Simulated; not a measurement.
# FeSb (P6_3/mmc): a series of runs

One crystal, FeSb, is run at these levels: PBE; tasks: single point.

Program: an electronic-structure code. These are calculated values, not measurements. Logs are shortened: lines on timing, memory, paths and dates and some standing lists are left out, and cuts for length are marked.

## (1) Starting point

The structure is hexagonal, space group P6_3/mmc (No. 194). The conventional cell has a = 4.060 Å, b = 4.060 Å, c = 5.130 Å, α = 90.00°, β = 90.00°, γ = 120.00°. Sb (site symmetry -6m2) has 6 Fe at 2.67 Å as nearest neighbours. Around Fe (site symmetry -3m) lie 2 Fe at 2.56 Å and 6 Sb at 2.67 Å.

## (2) Single point, PBE, collinear spin, ferromagnetic start

File input.yaml:

```yaml
crystal:
  lattice:
    - [4.06, 0.0, 0.0]
    - [-2.03, 3.5160631394, 0.0]
    - [0.0, 0.0, 5.13]
  atoms:
    - { symbol: Sb, position: [0.6666666667, 0.3333333333, 0.75] }
    - { symbol: Sb, position: [0.3333333333, 0.6666666667, 0.25] }
    - { symbol: Fe, position: [0.0, 0.0, 0.5], spin: 1.5 }
    - { symbol: Fe, position: [0.0, 0.0, 0.0], spin: 1.5 }
hamiltonian:
  xc: pbe
  pseudopotentials: { kind: paw }
magnetization:
  spin_polarized: true
  initial_magnetization: 3.0
  spin_locking: { lock_magnetization: hard }
kpoints:
  mp_grid: { grid: [6, 6, 5] }
scf:
  occupations: { method: fermi_dirac, width: 0.05 }
  lower_state_search: "off"
output:
  forces: true
  stress: true
  eigenvalues: true
```

Potentials or basis: built-in PAW.

Launch:

```sh
dft run input.yaml --threads 2 --pin off --max-ram 5632MiB --backend cpu --events-out ev --progress --plain --runs-dir out
```

Log:

```text
Warning: output.stress: scf.convergence.dr2_threshold = 1e-7 eV (the SCF's general default) is looser than the 4e-10 eV advised for a printed stress (1e-10 eV for each atom of the cell: 4). What an SCF threshold leaves in a stress goes as its square root, and in the free energy as the threshold itself, and one threshold admits the most on a small cell: of the crystals measured, under no hybrid functional and no lock of the moments, on runs that ended without the residual-converged pass, on stresses that held no estimate of that error, the worst erred by over 100 MPa in a component at 1e-7 eV an atom and by under 5 at 1e-10. Set scf.convergence.dr2_threshold to 4e-10 eV or tighter. The threshold is an SCF's pass mark: one that does not reach it within its budget of iterations ends unconverged, or closes short of it on a stop that the run arms, and scf.convergence.dr2_threshold's page says what that costs each kind of run
Warning: RAYON_NUM_THREADS=2 ignored (pool sized by the plan → 2); use --threads N
Engine: dft, aarch64-unknown-linux-gnu
Pseudopotentials: kind: paw
Pseudopotential: Sb, paw, valence charge 15, recommended cutoff 420 eV (normal), Sb.paw
Pseudopotential: Fe, paw, valence charge 16, recommended cutoff 420 eV (normal), Fe.paw
Functional definition: PBE
  parameter kappa = 0.804
  parameter beta = 0.06672455060314922
  exchange = pbe_x(kappa = kappa, mu = beta*pi^2/3)
  correlation = pbe_c(beta = beta)
Crystal: 4 atoms, lattice volume = 73.232 Å³
Basis set: ecut = 420 eV, 1421 PW (Γ), exchange–correlation on 60×60×72 points (8 copies of the dense FFT grid, shifted against one another)
Bands: 39, of which v1, the nominal top of the filled ones, is band 31 counted from 1 (30 counted from 0)
Symmetry: 24 space group operations
Space group: P63/mmc (ITA 194), of the structure as read, at distance tolerance 4.2e-5 Å
Magnetic group: BNS 194.263 (UNI 1493), of the structure as read, at distance tolerance 4.2e-5 Å
k-points: 21 of 180
Non-local potential: Sb, projectors of the file, l = 0: 2, l = 1: 2, l = 2: 2, l = 3: 2
Non-local potential: Fe, projectors of the file, l = 0: 3, l = 1: 2, l = 2: 3, l = 3: 1
PAW form: soft (Blöchl's): semilocal exchange-correlation on the pseudo side does not see the compensation charge
PAW one-centre angular grid: Sb, 590 points (default); XC on 64 Gauss nodes
PAW one-centre angular grid: Fe, 590 points (default); XC on 64 Gauss nodes
Initial density: superposition of atomic densities (chi_scale 0.1, normalization cell)
Starting moments: Σ|m| = 3 μB on 2 of 4 sites
Initial wavefunctions: pseudopotential atomic-orbital guess
Functional: x = pbe(κ = 0.804, μ = 0.2195149727645171), c = pbe(β = 0.06672455060314922)
SCF iter   1: F=—  HF=-21932.168105 eV  |F-HF|=—  |Δ(HF+E_count)|=         —  Δρ=7.08e-2 (↑7.08e-2 ↓6.37e-2)  dr2=1.87e1  dr2_m=7.30e-2  M=3.000 μB ∫|m|=3.025 μB  β_m=0.30  ethr=3.10e-3  ⟨swp⟩=6.3  Hψ=6227  notcnv=0  defer=2
preconditioner: auto → Kerker (q_TF=auto, 2.654 Å⁻¹)  [metal: Δε(μ)=0.040 eV  Ē_g=17.405 eV  σ=0.050 eV  W_gap=0.20  n_scr=22 (ndim 8)  ℏωp=29.4 eV  f_vac=0.000  D(μ)=3.92/eV (n_scr^D=40)]
spin=Collinear: Kerker preconditioning applied to the charge; magnetization (m = ρ↑ − ρ↓) channel mixes plain (no charge-response kernel on spin).
SCF iter   2: F=—  HF=-21930.378864 eV  |F-HF|=—  |Δ(HF+E_count)|=    1.79e0  Δρ=4.14e-2 (↑3.36e-2 ↓4.14e-2)  dr2=2.12e0  dr2_m=6.17e-2  M=3.000 μB ∫|m|=3.253 μB  β_m=0.27  ethr=3.10e-3  ⟨swp⟩=3.0  Hψ=3672  notcnv=0  defer=67
SCF iter   3: F=—  HF=-21930.078084 eV  |F-HF|=—  |Δ(HF+E_count)|=   3.01e-1  Δρ=2.01e-2 (↑1.80e-2 ↓2.01e-2)  dr2=1.21e0  dr2_m=5.24e-2  M=3.000 μB ∫|m|=3.261 μB  β_m=0.47  ethr=3.10e-3  ⟨swp⟩=2.2  Hψ=2466  notcnv=0  defer=57
SCF iter   4: F=—  HF=-21929.812045 eV  |F-HF|=—  |Δ(HF+E_count)|=   2.66e-1  Δρ=1.02e-2 (↑6.49e-3 ↓1.02e-2)  dr2=1.53e-1  dr2_m=9.93e-3  M=3.000 μB ∫|m|=3.487 μB  β_m=0.65  ethr=1.95e-3  ⟨swp⟩=2.0  Hψ=2288  notcnv=0  defer=57
SCF iter   5: F=—  HF=-21929.784912 eV  |F-HF|=—  |Δ(HF+E_count)|=   2.71e-2  Δρ=3.56e-3 (↑1.70e-3 ↓3.56e-3)  dr2=1.30e-2  dr2_m=9.50e-4  M=3.000 μB ∫|m|=3.592 μB  β_m=0.62  ethr=2.47e-4  ⟨swp⟩=2.2  Hψ=2663  notcnv=0  defer=57
SCF iter   6: F=—  HF=-21929.783550 eV  |F-HF|=—  |Δ(HF+E_count)|=   1.36e-3  Δρ=9.91e-4 (↑9.43e-4 ↓9.91e-4)  dr2=2.30e-3  dr2_m=1.29e-4  M=3.000 μB ∫|m|=3.613 μB  β_m=0.81  ethr=2.09e-5  ⟨swp⟩=2.1  Hψ=2303  notcnv=0  defer=57
SCF iter   7: F=—  HF=-21929.784332 eV  |F-HF|=—  |Δ(HF+E_count)|=   7.82e-4  Δρ=9.10e-4 (↑8.40e-4 ↓9.10e-4)  dr2=2.01e-3  dr2_m=3.89e-6  M=3.000 μB ∫|m|=3.623 μB  β_m=0.90  ethr=3.71e-6  ⟨swp⟩=2.0  Hψ=2105  notcnv=0  defer=57
SCF iter   8: F=—  HF=-21929.784204 eV  |F-HF|=—  |Δ(HF+E_count)|=   1.29e-4  Δρ=3.49e-4 (↑3.49e-4 ↓2.18e-4)  dr2=1.89e-4  dr2_m=4.72e-6  M=3.000 μB ∫|m|=3.624 μB  β_m=0.95  ethr=3.25e-6  ⟨swp⟩=2.0  Hψ=1906  notcnv=0  defer=57
SCF iter   9: F=—  HF=-21929.784203 eV  |F-HF|=—  |Δ(HF+E_count)|=   1.41e-6  Δρ=4.76e-5 (↑4.76e-5 ↓3.26e-5)  dr2=2.79e-6  dr2_m=2.89e-7  M=3.000 μB ∫|m|=3.623 μB  β_m=0.92  ethr=3.06e-7  ⟨swp⟩=1.5  Hψ=1649  notcnv=0  defer=57
SCF iter  10: F=—  HF=-21929.784210 eV  |F-HF|=—  |Δ(HF+E_count)|=   7.03e-6  Δρ=2.88e-5 (↑2.61e-5 ↓2.88e-5)  dr2=2.25e-6  dr2_m=4.07e-9  M=3.000 μB ∫|m|=3.622 μB  β_m=0.95  ethr=4.50e-9  ⟨swp⟩=2.0  Hψ=2550  notcnv=0  defer=57
SCF iter  11: F=—  HF=-21929.784209 eV  |F-HF|=—  |Δ(HF+E_count)|=   1.82e-7  Δρ=1.25e-5 (↑1.08e-5 ↓1.25e-5)  dr2=4.03e-7  dr2_m=7.93e-10  M=3.000 μB ∫|m|=3.622 μB  β_m=0.97  ethr=3.62e-9  ⟨swp⟩=1.0  Hψ=1581  notcnv=0  defer=57
SCF iter  12: F=-21929.784209 eV  HF=-21929.784209 eV  |F-HF|=1.42e-8  |Δ(HF+E_count)|=   3.45e-8  Δρ=2.59e-6 (↑2.24e-6 ↓2.59e-6)  dr2=1.63e-8  dr2_m=5.59e-11  M=3.000 μB ∫|m|=3.622 μB  ethr=1.61e-10  ⟨swp⟩=9.8  Hψ=6028  notcnv=0
SCF 1 converged in 12 iterations: F = -21929.784209 eV  dr2 = 1.63e-8
SCF converged after 12 iterations
Stability checked in part: among states of this total moment the steps that led to this state did not find it unstable. No probe was made; neither looks for a lower state of another moment (fixed_total_moment; see scf.lower_state_search)
Magnetization: 3.0000 μB (32.5000 up, 29.5000 down)
Absolute magnetization: 3.6241 μB (∫|ρ↑−ρ↓|, with the PAW one-centre terms)
Spin contamination: 0.1189 ħ² per cell (⟨S²⟩ above its minimum at these occupations)
Per-site moments (μB) at R_I (Å): [(-0.06736541016371674, 1.1021811334739477), (-0.06736541016371685, 1.102181133473948), (1.6205964681294591, 1.0580625), (1.620596468129459, 1.0580625)]
Free energy (F): -21929.784209 eV
Harris-Foulkes:  -21929.784209 eV  (|F-HF|=1.42e-8)
Internal energy: -21929.743298 eV  (E = F + TS)
E sigma→0 (E₀):  -21929.763754 eV
Entropy (-TS):   -0.040912 eV (-10.228 meV/atom)
Fermi energy:    14.257374 (↑ 14.250513, ↓ 14.264235) eV
--- Per-component energies (eV) ---
  E_band       = -762.882859
  E_kinetic    = 1120.154404
  E_local      = -7976.540821  (includes V_loc(G=0)·N_el)
  E_nonlocal   = 1168.239371
  E_hartree    = 3510.438631
  E_xc         = -512.646300
  E_vxc        = -496.418645  (∫ρ·V_xc dr)
  E_paw        = -11890.410709  (= ΣΔE_a)
  E_vpaw       = -1599.185630  (= ΣTr[D̂ρ^β])
  E_aug_tail   = 0.001692  (compensation charges beyond the density's cutoff)
  E_ewald      = -7348.979566
  E_smearing   = -0.040912  (= −TS)
  E_closure    = 0.000000  (closes the sum)
  Σ components = -21929.784209   (vs F -21929.784209, Δ=0.00e0)
--- Forces (eV/Å), atoms counted from 1 ---
  atom   1  Sb     0.00000000    -0.00000000     0.00000000
  atom   2  Sb    -0.00000000     0.00000000     0.00000000
  atom   3  Fe     0.00000000     0.00000000     0.00000000
  atom   4  Fe     0.00000000    -0.00000000     0.00000000
  max |Σ_I F_I| component: 2.31e-18 eV/Å
--- Stress (GPa, compression-positive) ---
       -2.814691      -0.000000       0.000000
       -0.000000      -2.814691      -0.000000
        0.000000      -0.000000      -5.665162
  P = ⅓ Tr σ = -3.7648 GPa (-37.648 kbar)
--- Band table (eV; the first three rows and the last of 42) ---
  k-point 0 ↑: bands = ["-73.2789", "-73.2585", "-39.6227", "-39.4369", "-39.2697", "-39.2697", "-39.2503", "-39.2503", "-14.7159", "-14.7159", "-14.7006", "-14.6851", "-14.6636", "-14.6636", "-14.6382", "-14.6382", "-14.6365", "-14.6365", "1.9859", "6.3178", "8.6858", "10.4608", "10.4608", "11.2852", "11.7730", "11.7730", "12.6283", "12.6283", "13.2140", "13.2140", "14.9059", "14.9059", "15.0256", "17.0906", "17.0906", "17.3060", "18.1473", "19.7055", "20.7114"]
  k-point 1 ↑: bands = ["-73.2769", "-73.2604", "-39.6051", "-39.4547", "-39.2678", "-39.2678", "-39.2521", "-39.2521", "-14.7123", "-14.7123", "-14.6989", "-14.6864", "-14.6718", "-14.6718", "-14.6353", "-14.6353", "-14.6349", "-14.6349", "2.2097", "5.3155", "9.8744", "10.6072", "10.6072", "11.4555", "11.8785", "11.8785", "12.3256", "12.3256", "12.9455", "12.9455", "14.6935", "15.4103", "15.4103", "17.0541", "17.0541", "17.1112", "17.8200", "20.0436", "20.3751"]
  k-point 2 ↑: bands = ["-73.2719", "-73.2655", "-39.5588", "-39.5014", "-39.2630", "-39.2630", "-39.2570", "-39.2570", "-14.7022", "-14.7022", "-14.6948", "-14.6900", "-14.6874", "-14.6874", "-14.6329", "-14.6329", "-14.6320", "-14.6320", "2.8724", "3.9421", "11.0269", "11.0269", "11.4811", "11.6550", "11.6550", "11.8097", "12.1662", "12.1662", "12.5536", "12.5536", "14.3773", "15.3925", "16.2571", "16.2571", "16.8456", "16.8456", "19.0486", "20.0769", "20.0769"]
  k-point 20 ↓: bands = ["-71.4472", "-71.4405", "-37.6476", "-37.5849", "-37.5462", "-37.5462", "-37.5396", "-37.5396", "-14.7229", "-14.7229", "-14.7202", "-14.6970", "-14.6906", "-14.6906", "-14.6556", "-14.6527", "-14.6527", "-14.6495", "4.9491", "4.9491", "9.3185", "9.3185", "9.3366", "10.5195", "12.8329", "12.8329", "13.3375", "13.8793", "14.0526", "14.0526", "14.7958", "14.7958", "14.8802", "14.8802", "18.7631", "18.7631", "21.9251", "22.0262", "22.3604"]
```

Run time: 5.2 s. Hardware: 2 threads of Arm Neoverse V1, shared host; peak memory 0.39 GiB.

Results:

- Free energy: -21929.7842 eV
- Pressure: -3.8 GPa
- Net moment: 3.00 μB per cell
- Absolute moment: 3.62 μB per cell
- Site moments: Sb -0.07; Fe +1.62 μB

Caveat: the total moment is fixed, so each spin has its own Fermi level; only a ferromagnetic start was run, and an antiferromagnetic order may lie lower in energy; the thresholds are loose for stress. The run has no spin-orbit coupling, so splittings on Sb are missing.

## (3) Single point, PBE, collinear spin, ferromagnetic start

Edit input.yaml of step 2 so:

```diff
@@ -8,4 +8,4 @@
     - { symbol: Sb, position: [0.3333333333, 0.6666666667, 0.25] }
-    - { symbol: Fe, position: [0.0, 0.0, 0.5], spin: 1.5 }
-    - { symbol: Fe, position: [0.0, 0.0, 0.0], spin: 1.5 }
+    - { symbol: Fe, position: [0.0, 0.0, 0.5], spin: 2.25 }
+    - { symbol: Fe, position: [0.0, 0.0, 0.0], spin: 2.25 }
 hamiltonian:
@@ -15,3 +15,3 @@
   spin_polarized: true
-  initial_magnetization: 3.0
+  initial_magnetization: 4.5
   spin_locking: { lock_magnetization: hard }
```

Potentials or basis: built-in PAW.

Launch:

```sh
dft run input.yaml --threads 2 --pin off --max-ram 5632MiB --backend cpu --events-out ev --progress --plain --runs-dir out
```

Wall time 5.1 s (2 threads of Arm Neoverse V1, shared host); peak memory 0.39 GiB.

Results (log left out):

```yaml
Free_energy: -21929.6243 eV
Pressure: 1.8 GPa
Net_moment: 4.50 μB per cell
Absolute_moment: 4.86 μB per cell
Site_moments: Sb -0.03; Fe +2.26 μB
```

Stress tensor (GPa, compression positive):
```
2.45 0.00 0.00
0.00 2.45 0.00
0.00 0.00 0.47
```

Caveat: the total moment is fixed, so each spin has its own Fermi level; only a ferromagnetic start was run, and an antiferromagnetic order may lie lower in energy; the thresholds are loose for stress. The run has no spin-orbit coupling, so splittings on Sb are missing.

(Continued in part 2 of 2.)
